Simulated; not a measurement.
Theory: DFT PBE, scalar-relativistic, plane waves, PAW, and for the lanthanide a 4f-in-core norm-conserving potential. Cutoff 690 eV, Γ-centred meshes of about 0.25 Å⁻¹ or finer for metals and 0.3 Å⁻¹ for insulators (2π included), Gaussian smearing. No spin polarisation.

All energies are static (0 K, no zero-point motion).

Compare these two cells of SmZn, each relaxed at this level.

A.

```
Sm Zn
1.0
     3.57585    0.00000    0.00000
    -1.78792    3.09678    0.00000
     0.00000    0.00000    4.66776
Sm Zn
1 1
Cartesian
  0.0000 0.0000 0.0000
  0.0000 2.0645 2.3339
```

B.

```
Sm Zn
1.0
     3.62498    0.00000    0.00000
     0.00000    3.62498    0.00000
     0.00000    0.00000    3.62498
Sm Zn
1 1
Direct
  0.50000 0.50000 0.50000
  0.00000 0.00000 0.00000
```

**Question.** Which is lower in energy, and by how much?

**Answer.** B is lower, by 284 meV/atom. A has space group P-6m2 (No. 187), 25.8 Å³/atom and no gap on its mesh; B has the caesium chloride type, space group Pm-3m (No. 221), 23.8 Å³/atom and no gap. Counting all near atoms (those within 1.25 times the shortest distance at each site; a plus sign parts nearer from farther groups), A has Sm 6+6, Zn 6+6 and B has Sm 8+6, Zn 8+6. The denser one is the lower, and pressure would at first widen the difference. In A, Sm has 6 Zn at 3.12 Å and 6 Sm at 3.58 Å; around Zn lie 6 Sm at 3.12 Å and 6 Zn at 3.58 Å. In B, Sm is surrounded by 8 Zn at 3.14 Å and 6 Sm at 3.62 Å; around Zn lie 8 Sm at 3.14 Å and 6 Zn at 3.62 Å. Both come from trial cells of a structure search. B has the structure into which a cell as deposited in COD relaxes.

With atoms moved at random, B came back. A had no clear such test and can be a saddle point.

The lanthanide is trivalent by construction, without f bands, f moments or other valences.

Wall time of the runs, where recorded: PBE phonon run, 2.1 min on 3 threads; PBE cell relaxation (4 runs, 2 atoms), 85 s to 4.9 min each on one thread. They ran on Intel Xeon at 2.5 GHz (Skylake/Cascade Lake). Launch command of the longest: `dft run input.yaml --threads 1 --pin off --max-ram 2816MiB --backend cpu --events-out ev --progress --plain --runs-dir out`. This isn't a like-for-like benchmark. The hosts were shared, and the program was a development build.
